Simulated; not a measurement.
A first try at a reaction energy of Mg3ZnO4 from MgO and ZnO, using the program through its Python package.

Script `mg3zno4.py`:
```python
"""Reaction energy of Mg3ZnO4 from MgO and ZnO, at the given cells."""

from collections import Counter

import dft as az
import numpy as np

PHASES = {
    "Mg3ZnO4 Pm-3m": (
        [(4.280078, 0.0, 0.0), (0.0, 4.280078, 0.0), (0.0, 0.0, 4.280078)],
        [
            ("Mg", (0.0, 0.5, 0.5)),
            ("Mg", (0.5, 0.0, 0.5)),
            ("Mg", (0.5, 0.5, 0.0)),
            ("Zn", (0.0, 0.0, 0.0)),
            ("O", (0.5, 0.0, 0.0)),
            ("O", (0.5, 0.5, 0.5)),
            ("O", (0.0, 0.0, 0.5)),
            ("O", (0.0, 0.5, 0.0)),
        ],
    ),
    "MgO Fm-3m": (
        [(0.0, 2.1085, 2.1085), (2.1085, 0.0, 2.1085), (2.1085, 2.1085, 0.0)],
        [
            ("Mg", (0.0, 0.0, 0.0)),
            ("O", (0.5, 0.5, 0.5)),
        ],
    ),
    "ZnO P6_3mc": (
        [(3.249308, 0.0, 0.0), (-1.624654, 2.813983, 0.0), (0.0, 0.0, 5.205709)],
        [
            ("Zn", (1 / 3, 2 / 3, 0.5)),
            ("Zn", (2 / 3, 1 / 3, 0.0)),
            ("O", (2 / 3, 1 / 3, 0.37901)),
            ("O", (1 / 3, 2 / 3, 0.87901)),
        ],
    ),
}


def build(vectors, sites):
    crystal = az.Crystal(lattice=az.Lattice.of(vectors))
    for symbol, position in sites:
        crystal = crystal.atom(symbol, position)
    return crystal


def solve(name, crystal):
    calc = (
        crystal.calculation()
        .basis(38 * az.Ry)
        .functional("pbesol")
        .kpoints(spacing=0.3)  # sampling of the Brillouin zone
        .occupations("fixed")  # no smearing
        .scf(extra_bands=-2)
        .stress()
    )
    return calc.run(threads=1)


def counts(outcome):
    return Counter(site.symbol for site in outcome.lattice.sites)


def volume_per_atom(outcome):
    return abs(np.linalg.det(outcome.lattice.cell_ang)) / len(outcome.lattice.sites)

phases = {name: build(*cell) for name, cell in PHASES.items()}

done = {name: solve(name, crystal) for name, crystal in phases.items()}

# balance the reaction cell by cell
elements = sorted(counts(done["Mg3ZnO4 Pm-3m"]))
matrix = np.array([[counts(done[name])[e] for name in ("MgO Fm-3m", "ZnO P6_3mc")] for e in elements], float)
x = np.linalg.lstsq(matrix, [counts(done["Mg3ZnO4 Pm-3m"])[e] for e in elements], rcond=None)[0]
energy = done["Mg3ZnO4 Pm-3m"].report["free_energy_ev"] - sum(k * done[name].report["free_energy_ev"] for k, name in zip(x, ("MgO Fm-3m", "ZnO P6_3mc")))
n = len(done["Mg3ZnO4 Pm-3m"].lattice.sites)
before = sum(k * len(done[name].lattice.sites) * volume_per_atom(done[name]) for k, name in zip(x, ("MgO Fm-3m", "ZnO P6_3mc"))) / n
print(f"{x[0]:.3f} cells of MgO Fm-3m + {x[1]:.3f} cells of ZnO P6_3mc -> 1 cell of Mg3ZnO4 Pm-3m")
print(f"reaction energy {1000 * energy / n:+.1f} meV/atom ({96.4853 * energy / n:+.2f} kJ per mole of atoms)")
print(f"volume per atom {before:.3f} -> {volume_per_atom(done['Mg3ZnO4 Pm-3m']):.3f} A^3")
```

Output of `python mg3zno4.py`:
```text
Traceback (most recent call last):
  File "mg3zno4.py", line 70, in <module>
    done = {name: solve(name, crystal) for name, crystal in phases.items()}
                  ~~~~~^^^^^^^^^^^^^^^
  File "mg3zno4.py", line 58, in solve
    return calc.run(threads=1)
           ~~~~~~~~^^^^^^^^^^^
  ...
dft.RefusalError: YAML parse error: error: line 23 column 18: invalid u64
  --> <input>:23:18
   |
21 |   xc: pbesol
22 | scf:
23 |   n_extra_bands: -2
   |                  ^ invalid u64
24 |   occupations:
25 |     method: fixed
   |
```
(Library frames cut from the traceback.)

Why does it end like this?

The fault: a negative count of extra bands. The change:

```diff
--- before
+++ after
@@ -54,3 +54,2 @@
         .occupations("fixed")  # no smearing
-        .scf(extra_bands=-2)
         .stress()
```

The mended script runs so:

```console
$ python mg3zno4.py
3.000 cells of MgO Fm-3m + 0.500 cells of ZnO P6_3mc -> 1 cell of Mg3ZnO4 Pm-3m
reaction energy +27.6 meV/atom (+2.66 kJ per mole of atoms)
volume per atom 10.005 -> 9.801 A^3
```

What to keep in mind:
- The cells come from databases of deposited and of computed structures, and not all need be stable phases.
- The reactants and the product are the structures named, not necessarily the lowest of each compound, so sign and change of volume hang on that choice. A semilocal functional's error on such energies is often 0.05 to 0.1 eV an atom, and 0.1 to 0.3 eV against gases such as O2 or F2.
- Timing: 6.2 s on 1 thread of Arm Neoverse V2, on a shared host, peak memory 0.41 GiB.
